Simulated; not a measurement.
Conduction electrons in TaRu (P4/mmm)

```xyz
2
Lattice="3.0407 0.0000 0.0000 0.0000 3.0407 0.0000 0.0000 0.0000 3.4018" Properties=species:S:1:pos:R:3 pbc="T T T"
Ta    1.5204    1.5204    1.7009
Ru    0.0000    0.0000    0.0000
```

Conventional cell: a = 3.041 Å, b = 3.041 Å, c = 3.402 Å, α = 90.00°, β = 90.00°, γ = 90.00°. Ta (atom 1) has 8 Ru at 2.74 Å and 4 Ta at 3.04 Å as nearest neighbours. Around Ru (atom 2) lie 8 Ta at 2.74 Å and 4 Ru at 3.04 Å.

Computed, not measured; unless marked otherwise by r²SCAN, all-electron LAPW, scalar-relativistic. k mesh 10×10×10, fine mesh 20×20×16, Fermi-Dirac smearing of 0.100 eV, basis error target 1 meV/atom. The cell was relaxed by PAW under this functional.

Levels and slopes are solved on a 20×20×16 mesh, and each state is taken as quadratic over its cell.

Problem. What is the density of states at the Fermi level, and which bare Sommerfeld coefficient follows?

Solution. N(E_F) = 0.895 states/eV/atom (both spins), so γ = (π²/3) k_B² N(E_F) = 2.11 mJ/(mol-atom K²) without electron-phonon or spin-fluctuation enhancement.

Problem. What Drude plasma energy and σ/τ do the band velocities give?

Solution. (ħω_p,α)² = (e²/ε₀VN_k) Σ_nkσ (∂E/∂k_α)² δ(E − E_F) gives ħω_p = (6.90, 6.90, 7.50) eV along x, y, z, and σ/τ = ε₀ω_p² = 9.74×10²⁰ Ω⁻¹m⁻¹s⁻¹ along x. Weighted by the density of states, the mean Fermi speed is 0.552×10⁶ m/s; the surface has an area of 25.7 Å⁻² for each spin direction.

Problem. Which bands cross the Fermi level, and what do they carry?

Solution. 

```json
{"band": "1", "filled part": "1.00", "N (states/eV/cell)": "0.0163", "speed (10⁶ m/s)": "0.899", "5th to 95th percentile": "0.79 to 1.02", "area (Å⁻²)": "0.38", "filling": "nearly full"}
{"band": "2", "filled part": "0.99", "N (states/eV/cell)": "0.059", "speed (10⁶ m/s)": "0.952", "5th to 95th percentile": "0.65 to 1.14", "area (Å⁻²)": "1.46", "filling": "nearly full"}
{"band": "3", "filled part": "0.42", "N (states/eV/cell)": "1.15", "speed (10⁶ m/s)": "0.555", "5th to 95th percentile": "0.30 to 0.83", "area (Å⁻²)": "16.5", "filling": "partly filled"}
{"band": "4", "filled part": "0.09", "N (states/eV/cell)": "0.571", "speed (10⁶ m/s)": "0.495", "5th to 95th percentile": "0.24 to 0.82", "area (Å⁻²)": "7.34", "filling": "nearly empty"}
```

Problem. Map the plane k₃ = 1/2 of the mesh: how many bands lie under the Fermi level at each point, counted from the least on the plane?

Solution. k₁ runs to the right and k₂ upwards, each from −½ to ½ with 0 in the middle (the axes needn't be at right angles):
```
22222222211122222222
22222222222222222222
22222222222222222222
22222222222222222222
22222222223222222222
22222222333332222222
22222223333333222222
22222233333333322222
01222233333333322221
01222333333333332221
01222233333333322221
22222233333333322222
22222223333333222222
22222222333332222222
22222222223222222222
22222222222222222222
22222222222222222222
22222222222222222222
22222222211122222222
22222222200022222222
```

Problem. On PAW files the program sums the optical response inside the mesh cells, interband lines and its own Drude term. Where does ε₁ rise through zero (a sharp plasmon if ε₂ is small there), and how much light is reflected?

Solution. 

- Fine mesh: 20, 20, 16
- Window top: 20 eV
- Line width: 0.2 eV
- Drude damping: 0.1 eV
- ε₁ rises through zero at x: 1.22, 10.56, 15.85 eV
- ε₂ there x: 23.25, 2.27, 1.77
- ε₁ rises through zero at z: 1.61, 11.34, 17.12 eV
- ε₂ there z: 12.47, 1.9, 1.92
- Plasma energy (x, y, z): 6.69, 6.69, 7.252 eV
- Reflectivity at 1 eV, x-polarised: 0.6945
- Reflectivity at 2 eV, x-polarised: 0.5354
- Reflectivity at 3 eV, x-polarised: 0.5855

The plasma energy here is the program's own sum at the run's smearing; it differs from the value above by up to 3 %, through mesh and smearing.

Problem. What does PAW give for the same cell?

Solution. N(E_F) = 0.895 states/eV/atom and ħω_p,x = 6.90 eV.

Keep in mind: no spin-orbit coupling on heavy atoms; these sums move with the mesh, by several per cent and more for small sheets; frozen-core PAW files fitted under PBE, their cores solved anew for the functional of the run.

Timing: of two timed runs behind this (r2SCAN band structure; inputs of 2 atoms), the shorter needed 6.9 min of wall time and the longer 12 min, on one thread of Arm Neoverse V1. Launch command: `dft run input.yaml --threads 1 --pin off --max-ram 3072MiB --backend cpu --events-out ev --progress --plain --runs-dir out`. The hosts were shared with other jobs. The program was a development build.
